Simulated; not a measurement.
Eu2O3:

```
CELL_PARAMETERS angstrom
3.78830 0.00000 0.00000
-1.89415 3.28076 0.00000
0.00000 0.00000 5.82084
ATOMIC_POSITIONS crystal
Eu 0.33333 0.66667 0.24244
Eu 0.66667 0.33333 0.75756
O 0.33333 0.66667 0.65110
O 0.66667 0.33333 0.34890
O 0.00000 0.00000 0.00000
```

Measurements of this composition are mostly on another form, of space group No. 206.

Base run:

```yaml
Program: an electronic-structure code
Functional: r2SCAN
Potentials_or_basis: all-electron LAPW, scalar-relativistic
Cutoff: 344 eV (chosen from the basis error)
Basis_error_allowed: 0.002 eV/atom
k_mesh: 8 × 8 × 5
Occupations: fermi-dirac, width 0.05 eV
Spin: collinear spin, ferromagnetic start
Starting_moments: "[7.0, 7.0, 0.0, 0.0, 0.0] μB"
```

Its results: pressure -1.6 GPa; net moment 12.00 μB per cell; site moments Eu +6.11; O -0.10, -0.15 μB; largest force 0.150 eV/Å.

Task: The run is repeated on the same cell with these changes: functional from r2SCAN to PBEsol. What comes out?

Result: Pressure -4.6 GPa; net moment 12.00 μB per cell; site moments Eu +6.16; O -0.15, -0.20 μB; largest force 0.255 eV/Å.

Caveats: an open f shell can end in a state above the lowest.

Wall-clock times with 5 atoms in the input: PBEsol band structure, 5.4 min; r2SCAN band structure, 8.7 min. They ran on 4 threads of Intel Xeon at 2.5 GHz (Skylake/Cascade Lake). This isn't a like-for-like benchmark. The hosts were shared, so the times are rough. The program was a development build.
